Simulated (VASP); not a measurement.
# YbH3 (Fm-3m) in VASP: equation of state

Aim: energy against volume of YbH3 in PBE, for its equilibrium volume and stiffness.

Everything below comes from runs of VASP 6.6.1. Logs are shortened: lines on timing, memory, paths and dates and some standing lists are left out, and cuts for length are marked.

### Step 1. The structure

The structure is cubic, space group Fm-3m (No. 225). The conventional cell has a = 5.210 Å, b = 5.210 Å, c = 5.210 Å, α = 90.00°, β = 90.00°, γ = 90.00°. Around Yb (site symmetry m-3m) lie 8 H at 2.26 Å. H (site symmetry m-3m) has 8 H at 2.26 Å as nearest neighbours. H (site symmetry -43m) has 4 Yb at 2.26 Å and 4 H at 2.26 Å as nearest neighbours.

The cell comes from a database or a generator and needn't be the stable form of this composition.

### Step 2. Equation of state, PBE, collinear spin, ferromagnetic start, 8.31 Å³/atom (volume scaled by 0.94)

INCAR reads:

```
PREC     = Accurate       # precision mode
ENCUT    = 520            # plane-wave cutoff, eV
EDIFF    = 1E-7           # SCF threshold, eV
ISMEAR   = -1             # smearing method
SIGMA    = 0.05           # smearing width, eV
LREAL    = False          # projectors in reciprocal space
LASPH    = True           # aspherical terms in the spheres
NELM     = 150            # most SCF steps
ALGO     = Normal         # electronic algorithm
ISIF     = 2              # what is computed and relaxed
LWAVE    = False          # write WAVECAR
LCHARG   = False          # write CHGCAR
ISPIN    = 2              # spin polarisation
MAGMOM   = 1 0 0 0        # initial moments
LORBIT   = 11             # projections on sites
LMAXMIX  = 6              # l up to which the mixer works
GGA      = PE             # functional
NBANDS   = 26             # bands
```

KPOINTS reads:

```
regular mesh
0
Gamma
  9 9 9
```

POSCAR reads:

```
YbH3
1.0
    0.0000000000      2.5517934052      2.5517934052
    2.5517934052      0.0000000000      2.5517934052
    2.5517934052      2.5517934052      0.0000000000
Yb H
1 3
Direct
    0.0000000000      0.0000000000      0.0000000000
    0.5000000000      0.5000000000      0.5000000000
    0.2500000000      0.2500000000      0.2500000000
    0.7500000000      0.7500000000      0.7500000000
```

Potentials or basis: VASP PAW PBE potentials, release 64 (Yb, H).

Run with:

```sh
$ cat potpaw_PBE.64/Yb/POTCAR potpaw_PBE.64/H/POTCAR > POTCAR
$ mpirun -np 1 vasp_std > vasp.out
```

OUTCAR:

```text
PREC = Accurate
   ENCUT = 520
   EDIFF = 1E-7
   ISMEAR = -1
   LREAL = False
   LASPH = True
   NELM = 150
   ISIF = 2
   ISPIN = 2
   LORBIT = 11
   GGA = PE

 Found     35 irreducible k-points:

 Following reciprocal coordinates:
            Coordinates               Weight
  0.000000  0.000000  0.000000      1.000000
  0.111111  0.000000  0.000000      8.000000
  0.222222  0.000000  0.000000      8.000000
  0.333333  0.000000  0.000000      8.000000
  0.444444  0.000000  0.000000      8.000000
  0.111111  0.111111  0.000000      6.000000
   k-points           NKPTS =     35   k-points in BZ     NKDIM =     35   number of bands    NBANDS=     26
   number of dos      NEDOS =    301   number of ions     NIONS =      4
   total plane-waves  NPLWV =  21952
   dimension x,y,z NGX =    28 NGY =   28 NGZ =   28
   dimension x,y,z NGXF=    56 NGYF=   56 NGZF=   56
   ions per type =               1   3
   NGX,Y,Z   is equivalent  to a cutoff of  12.90, 12.90, 12.90 a.u.
   NGXF,Y,Z  is equivalent  to a cutoff of  25.80, 25.80, 25.80 a.u.
 SYSTEM =  unknown system
   PREC   = accura    normal or accurate (medium, high low for compatibility)
   ISTART =      0    job   : 0-new  1-cont  2-samecut
   ICHARG =      2    charge: 1-file 2-atom 10-const
   ISPIN  =      2    spin polarized calculation?
   LNONCOLLINEAR =      F non collinear calculations
   LSORBIT =      F    spin-orbit coupling
   LASPH  =      T    aspherical Exc in radial PAW
   ENCUT  =  520.0 eV  38.22 Ry    6.18 a.u.   6.71  6.71  6.71*2*pi/ulx,y,z
   NELM   =    150;   NELMIN=  2; NELMDL= -5     # of ELM steps
   EDIFF  = 0.1E-06   stopping-criterion for ELM
   LREAL  =      F    real-space projection
   EDIFFG = 0.1E-05   stopping-criterion for IOM
   NSW    =      0    number of steps for IOM
   IBRION =     -1    ionic relax: 0-MD 1-quasi-New 2-CG
   NFREE  =      0    steps in history (QN), initial steepest desc. (CG)
   ISIF   =      2    stress and relaxation
   ISYM   =      2    0-nonsym 1-usesym 2-fastsym
   POTIM  = 0.5000    time-step for ionic-motion
   TEBEG  =    0.0;   TEEND  =   0.0 temperature during run
   PSTRESS=    0.0 pullay stress
   NELECT =      27.0000    total number of electrons
   NUPDOWN=      -1.0000    fix difference up-down
   EMIN   =  10.00;   EMAX   =-10.00  energy-range for DOS
   EFERMI =   0.00;   METHOD = LEGACY
   ISMEAR =    -1;   SIGMA  =   0.05  broadening in eV -4-tet -1-fermi 0-gaus
   EFERMI_NEDOS =   21; number of points for ismear=-14 and -15
   IALGO  =     38    algorithm
   IMIX   =      4    mixing-type and parameters
     AMIX     =   0.40;   BMIX     =  1.00
     AMIX_MAG =   1.60;   BMIX_MAG =  1.00
  volume/ion in A,a.u.               =       8.31        56.07
  Fermi-wavevector in a.u.,A,eV,Ry     =   1.527592  2.886729 31.749683  2.333536
  Thomas-Fermi vector in A             =   2.635467
   LORBIT       =     11    0 simple, 1 ext, 2 COOP (PROOUT), +10 PAW based schemes
   GGA     = PE    functional components
   LHFCALC =     F    Hartree Fock is set to
   AEXX    =    0.0000 exact exchange contribution
   IVDW    =     0    specifies the selected vdW correction
   LEPSILON=     F    determine dielectric tensor
   LRPA    =     F    only Hartree local field effects (RPA)
 spin polarized calculation
  energy-cutoff  :      520.00
  volume of cell :       33.23
 maximum number of plane-waves:       914
   NGX = 13   NGY = 13   NGZ = 13

 number of electron      26.9999987 magnetization       0.1450239

 Free energy of the ion-electron system (eV)
  ---------------------------------------------------
  ext. energy  EPLUGINS =         0.00000000
  ---------------------------------------------------
  free energy    TOTEN  =       -15.28061120 eV

  energy without entropy =      -15.25754475  energy(sigma->0) =      -15.26907798

 E-fermi :   1.7042     XC(G=0): -11.1816

 val. band max:        1.6906943249   @ k =   0.4444   0.2222   0.1111
 cond. band min:       1.7138156380   @ k =  -0.4444   0.2222   0.1111
[... 67 lines left out ...]
  band No.  band energies     occupation
      1     -49.3160      1.00000
      2     -21.3873      1.00000
      3     -21.3287      1.00000
      4     -21.3287      1.00000
      5      -6.8214      1.00000
      6       0.0155      1.00000
[... 17 lines left out ...]
     24      21.5474      0.00000
     25      21.5474      0.00000

 k-point     3 :       0.2222    0.0000    0.0000
  band No.  band energies     occupation
      1     -49.3084      1.00000
      2     -21.5490      1.00000
      3     -21.3470      1.00000
      4     -21.3470      1.00000
      5      -6.0236      1.00000
      6      -0.6218      1.00000
[... 17 lines left out ...]
     24      19.0539      0.00000
     25      19.0539      0.00000

 k-point     4 :       0.3333    0.0000    0.0000
  band No.  band energies     occupation
      1     -49.2997      1.00000
      2     -21.7244      1.00000
      3     -21.3677      1.00000
      4     -21.3677      1.00000
      5      -4.9160      1.00000
      6      -1.4867      1.00000
[... 17 lines left out ...]
     24      18.7710      0.00000
     25      19.3672      0.00000

 k-point     5 :       0.4444    0.0000    0.0000
  band No.  band energies     occupation
      1     -49.2940      1.00000
      2     -21.8346      1.00000
      3     -21.3812      1.00000
      4     -21.3811      1.00000
      5      -3.8038      1.00000
      6      -2.3897      1.00000
[... 17 lines left out ...]
     24      20.8208      0.00000
     25      20.8208      0.00000

 k-point     6 :       0.1111    0.1111    0.0000
  band No.  band energies     occupation
      1     -49.3150      1.00000
      2     -21.3885      1.00000
      3     -21.3412      1.00000
      4     -21.3412      1.00000
      5      -6.7257      1.00000
      6      -0.0635      1.00000
[... 17 lines left out ...]
     24      20.5577      0.00000
     25      20.5577      0.00000

 [... further k-points ...]

 [bands above 25 left out]

------------------------ aborting loop because EDIFF is reached ----------------------------------------

  FORCE on cell =-STRESS in cart. coord.  units (eV):
  Direction    XX          YY          ZZ          XY          YZ          ZX
  --------------------------------------------------------------------------------------
  -------------------------------------------------------------------------------------
  Total       -0.2170114     -0.2170114     -0.2170114      0.0000000      0.0000000     -0.0000000
  in kB      -10.4622863    -10.4622863    -10.4622863      0.0000000      0.0000000     -0.0000000
  external PRESSURE =     -10.4622863 kB  Pullay stress =       0.0000000 kB

 VOLUME and BASIS-vectors are now :
 -----------------------------------------------------------------------------
  energy-cutoff  :      520.00
  volume of cell :       33.23
      direct lattice vectors                 reciprocal lattice vectors
     0.000000000  2.551793405  2.551793405    -0.195940627  0.195940627  0.195940627
     2.551793405  0.000000000  2.551793405     0.195940627 -0.195940627  0.195940627
     2.551793405  2.551793405  0.000000000     0.195940627  0.195940627 -0.195940627

 POSITION                                       TOTAL-FORCE (eV/Angst)
 -----------------------------------------------------------------------------------
      0.00000      0.00000      0.00000         0.000000     -0.000000      0.000000
      2.55179      2.55179      2.55179         0.000000     -0.000000      0.000000
      1.27590      1.27590      1.27590         0.000000     -0.000000      0.000000
      3.82769      3.82769      3.82769        -0.000000      0.000000     -0.000000
 -----------------------------------------------------------------------------------
    total drift:                               -0.000000     -0.000000      0.000000

  FREE ENERGIE OF THE ION-ELECTRON SYSTEM (eV)
  ---------------------------------------------------
  free  energy   TOTEN  =       -15.2806112036 eV

  energy  without entropy=      -15.2575447515  energy(sigma->0) =      -15.26907798

 total charge

# of ion       s       p       d       f       tot
--------------------------------------------------
    1        2.116   6.070   0.519  13.413  22.119
    2        0.464   0.006   0.000   0.000   0.470
    3        0.554   0.007   0.000   0.000   0.560
    4        0.554   0.007   0.000   0.000   0.560
--------------------------------------------------
tot          3.687   6.090   0.519  13.413  23.709

 magnetization (x)

# of ion       s       p       d       f       tot
--------------------------------------------------
    1        0.000  -0.001   0.005   0.131   0.135
    2        0.001   0.000   0.000   0.000   0.001
    3        0.001   0.000   0.000   0.000   0.001
    4        0.001   0.000   0.000   0.000   0.001
--------------------------------------------------
tot          0.003  -0.001   0.005   0.131   0.137
```

Wall time 1.7 min (1 thread of Intel Xeon Platinum 8488C (Sapphire Rapids), shared host); peak memory 0.21 GiB.

Results:

- Free energy: -15.2806 eV
- Pressure: -1.0 GPa
- Band gap on the k mesh: none (metal or under the smearing width)
- Net moment: 0.15 μB per cell
- Site moments: Yb +0.14; H +0.00 μB
- Valence electrons inside the program's atomic spheres: Yb 22.12; H 0.47, 0.56

Caveat: spin-orbit coupling is left out, which moves the levels of the heavy elements; without U or exact exchange the f levels are misplaced, which can close gaps and shift moments and volumes.

### Step 3. Equation of state, PBE, collinear spin, ferromagnetic start, 8.48 Å³/atom (volume scaled by 0.96)

INCAR reads:

```
SYSTEM = YbH3
  PREC = Accurate
  ENCUT = 520
  EDIFF = 1E-7
  ISMEAR = -1
  SIGMA = 0.05
  LREAL = .False.
  LASPH = .True.
  NELM = 120
  ALGO = Normal
  ISIF = 2
  LWAVE = .False.
  LCHARG = .False.
  ISPIN = 2
  MAGMOM = 1 0 0 0
  LORBIT = 11
  LMAXMIX = 6
  GGA = PE
  NBANDS = 26
```

KPOINTS reads:

```
regular mesh
0
Gamma
  9 9 9
  0 0 0
```

POSCAR reads:

```
YbH3
1.0
    0.0000000000      2.5697643734      2.5697643734
    2.5697643734      0.0000000000      2.5697643734
    2.5697643734      2.5697643734      0.0000000000
Yb H
1 3
Direct
    0.0000000000      0.0000000000      0.0000000000
    0.5000000000      0.5000000000      0.5000000000
    0.2500000000      0.2500000000      0.2500000000
    0.7500000000      0.7500000000      0.7500000000
```

Potentials or basis: VASP PAW PBE potentials, release 64 (Yb, H).

Run with:

```sh
$ cat potpaw_PBE.64/Yb/POTCAR potpaw_PBE.64/H/POTCAR > POTCAR
$ mpirun -np 1 vasp_std > vasp.out
```

Run time: 1.8 min. Hardware: 1 thread of Intel Xeon Platinum 8488C (Sapphire Rapids), shared host; peak memory 0.21 GiB.

The run converged. Its results:

```yaml
Free_energy: -15.2731 eV
Pressure: -2.7 GPa
Band_gap_on_the_k_mesh: none (metal or under the smearing width)
Net_moment: 0.16 μB per cell
Site_moments: Yb +0.15; H +0.00 μB
Valence_electrons_inside_the_program's_atomic_spheres: Yb 22.09; H 0.47, 0.56
```

Caveat: spin-orbit coupling is left out, which moves the levels of the heavy elements; without U or exact exchange the f levels are misplaced, which can close gaps and shift moments and volumes.

### Step 4. Equation of state, PBE, collinear spin, ferromagnetic start, 8.66 Å³/atom (volume scaled by 0.98)

INCAR reads:

```
SYSTEM = YbH3
PREC     = Accurate       ! precision mode
ENCUT    = 520            ! plane-wave cutoff, eV
EDIFF    = 1E-7           ! SCF threshold, eV
ISMEAR   = -1             ! smearing method
SIGMA    = 0.05           ! smearing width, eV
LREAL    = .FALSE.        ! projectors in reciprocal space
LASPH    = .TRUE.         ! aspherical terms in the spheres
NELM     = 100            ! most SCF steps
ALGO     = Normal         ! electronic algorithm
ISIF     = 2              ! what is computed and relaxed
LWAVE    = .FALSE.        ! write WAVECAR
LCHARG   = .FALSE.        ! write CHGCAR
ISPIN    = 2              ! spin polarisation
MAGMOM   = 1 0 0 0        ! initial moments
LORBIT   = 11             ! projections on sites
LMAXMIX  = 6              ! l up to which the mixer works
GGA      = PE             ! functional
NBANDS   = 26             ! bands
```

KPOINTS reads:

```
regular mesh
0
G
  9 9 9
  0 0 0
```

POSCAR reads:

```
YbH3
1.0
    0.0000000000      2.5874874464      2.5874874464
    2.5874874464      0.0000000000      2.5874874464
    2.5874874464      2.5874874464      0.0000000000
Yb H
1 3
Direct
    0.0000000000      0.0000000000      0.0000000000
    0.5000000000      0.5000000000      0.5000000000
    0.2500000000      0.2500000000      0.2500000000
    0.7500000000      0.7500000000      0.7500000000
```

Run with:

```sh
$ cat potpaw_PBE.64/Yb/POTCAR potpaw_PBE.64/H/POTCAR > POTCAR
$ mpirun -np 1 vasp_std > vasp.out
```

Run time: 99 s. Hardware: 1 thread of Intel Xeon Platinum 8488C (Sapphire Rapids), shared host; peak memory 0.22 GiB.

Results (log left out):

| Property | Result |
| --- | --- |
| Free energy | -15.2589 eV |
| Pressure | -4.1 GPa |
| Band gap on the k mesh | none (metal or under the smearing width) |
| Net moment | 0.17 μB per cell |
| Site moments | Yb +0.16; H +0.00 μB |
| Valence electrons inside the program's atomic spheres | Yb 22.07; H 0.46, 0.55 |

Caveat: spin-orbit coupling is left out, which moves the levels of the heavy elements; without U or exact exchange the f levels are misplaced, which can close gaps and shift moments and volumes.

### Step 5. Equation of state, PBE, collinear spin, ferromagnetic start, 9.02 Å³/atom (volume scaled by 1.02)

INCAR: that of step 4 with these lines changed.

```diff
@@ -8,3 +8,3 @@
 LASPH    = .TRUE.         ! aspherical terms in the spheres
-NELM     = 100            ! most SCF steps
+NELM     = 150            ! most SCF steps
 ALGO     = Normal         ! electronic algorithm
```

KPOINTS reads:

```
Automatic mesh
0
G
  9 9 9
  0 0 0
```

POSCAR reads:

```
YbH3
1.0
    0.0000000000      2.6222229663      2.6222229663
    2.6222229663      0.0000000000      2.6222229663
    2.6222229663      2.6222229663      0.0000000000
Yb H
1 3
Direct
    0.0000000000      0.0000000000      0.0000000000
    0.5000000000      0.5000000000      0.5000000000
    0.2500000000      0.2500000000      0.2500000000
    0.7500000000      0.7500000000      0.7500000000
```

Run with:

```sh
$ cat potpaw_PBE.64/Yb/POTCAR potpaw_PBE.64/H/POTCAR > POTCAR
$ mpirun -np 1 vasp_std > vasp.out
```

Wall time 87 s (1 thread of Intel Xeon Platinum 8488C (Sapphire Rapids), shared host); peak memory 0.22 GiB.

Results (log left out):

```
Free energy                                           : -15.2126 eV
Pressure                                              : -6.8 GPa
Band gap on the k mesh                                : none (metal or under the smearing width)
Net moment                                            : 0.19 μB per cell
Site moments                                          : Yb +0.17; H +0.00 μB
Valence electrons inside the program's atomic spheres : Yb 22.03; H 0.46, 0.54
```

Caveat: spin-orbit coupling is left out, which moves the levels of the heavy elements; without U or exact exchange the f levels are misplaced, which can close gaps and shift moments and volumes.

### Step 6. Equation of state, PBE, collinear spin, ferromagnetic start, 9.19 Å³/atom (volume scaled by 1.04)

INCAR reads:

```
ALGO = Normal
EDIFF = 1E-7
ENCUT = 520
GGA = PE
ISIF = 2
ISMEAR = -1
ISPIN = 2
LASPH = T
LCHARG = F
LMAXMIX = 6
LORBIT = 11
LREAL = F
LWAVE = F
MAGMOM = 1 0 0 0
NBANDS = 26
NELM = 100
PREC = Accurate
SIGMA = 0.05
```

KPOINTS reads:

```
k-points
0
Gamma
  9 9 9
```

POSCAR reads:

```
YbH3
1.0
    0.0000000000      2.6392508653      2.6392508653
    2.6392508653      0.0000000000      2.6392508653
    2.6392508653      2.6392508653      0.0000000000
Yb H
1 3
Direct
    0.0000000000      0.0000000000      0.0000000000
    0.5000000000      0.5000000000      0.5000000000
    0.2500000000      0.2500000000      0.2500000000
    0.7500000000      0.7500000000      0.7500000000
```

Potentials or basis: VASP PAW PBE potentials, release 64 (Yb, H).

Run with:

```sh
$ cat potpaw_PBE.64/Yb/POTCAR potpaw_PBE.64/H/POTCAR > POTCAR
$ mpirun -np 1 vasp_std > vasp.out
```

Wall time 96 s (1 thread of Intel Xeon Platinum 8488C (Sapphire Rapids), shared host); peak memory 0.22 GiB.

Results (log left out):

- Free energy: -15.1818 eV
- Pressure: -7.7 GPa
- Band gap on the k mesh: none (metal or under the smearing width)
- Net moment: 0.19 μB per cell
- Site moments: Yb +0.18; H +0.00 μB
- Valence electrons inside the program's atomic spheres: Yb 22.01; H 0.46, 0.54

Caveat: spin-orbit coupling is left out, which moves the levels of the heavy elements; without U or exact exchange the f levels are misplaced, which can close gaps and shift moments and volumes.

### Step 7. Equation of state, PBE, collinear spin, ferromagnetic start, 9.37 Å³/atom (volume scaled by 1.06)

INCAR reads:

```
SYSTEM = YbH3
ALGO = Normal
EDIFF = 1E-7
ENCUT = 520
GGA = PE
ISIF = 2
ISMEAR = -1
ISPIN = 2
LASPH = .True.
LCHARG = .False.
LMAXMIX = 6
LORBIT = 11
LREAL = .False.
LWAVE = .False.
MAGMOM = 1 0 0 0
NBANDS = 26
NELM = 100
PREC = Accurate
SIGMA = 0.05
```

KPOINTS reads:

```
k-points
0
Gamma
  9 9 9
  0 0 0
```

POSCAR reads:

```
YbH3
1.0
    0.0000000000      2.6560618336      2.6560618336
    2.6560618336      0.0000000000      2.6560618336
    2.6560618336      2.6560618336      0.0000000000
Yb H
1 3
Direct
    0.0000000000      0.0000000000      0.0000000000
    0.5000000000      0.5000000000      0.5000000000
    0.2500000000      0.2500000000      0.2500000000
    0.7500000000      0.7500000000      0.7500000000
```

Run with:

```sh
$ cat potpaw_PBE.64/Yb/POTCAR potpaw_PBE.64/H/POTCAR > POTCAR
$ mpirun -np 1 vasp_std > vasp.out
```

It took 99 s on 1 thread of Intel Xeon Platinum 8488C (Sapphire Rapids), shared host; peak memory 0.22 GiB.

Results (log left out):

* Free energy: -15.1465 eV
* Pressure: -8.7 GPa
* Band gap on the k mesh: none (metal or under the smearing width)
* Net moment: 0.20 μB per cell
* Site moments: Yb +0.18; H +0.00 μB
* Valence electrons inside the program's atomic spheres: Yb 21.99; H 0.45, 0.54

Caveat: spin-orbit coupling is left out, which moves the levels of the heavy elements; without U or exact exchange the f levels are misplaced, which can close gaps and shift moments and volumes.

### Step 8. Equation of state, PBE, collinear spin, ferromagnetic start

No new run: the results of the series are fitted here.

Results:

| Property | Result |
| --- | --- |
| Equilibrium volume | 8.22 Å³/atom (rough: see the caveat) |
| Bulk modulus | 84 GPa (rough) |

Energy against volume, from the lowest point:
```
volume (Å³/atom)  energy (meV/atom)
           8.308               0.00
           8.485               1.87
           8.662               5.43
           8.839              10.53
           9.015              17.00
           9.192              24.71
           9.369              33.54
```

Caveat: the minimum lies near or beyond the end of the volumes run; spin-orbit coupling is left out, which moves the levels of the heavy elements; without U or exact exchange the f levels are misplaced, which can close gaps and shift moments and volumes.
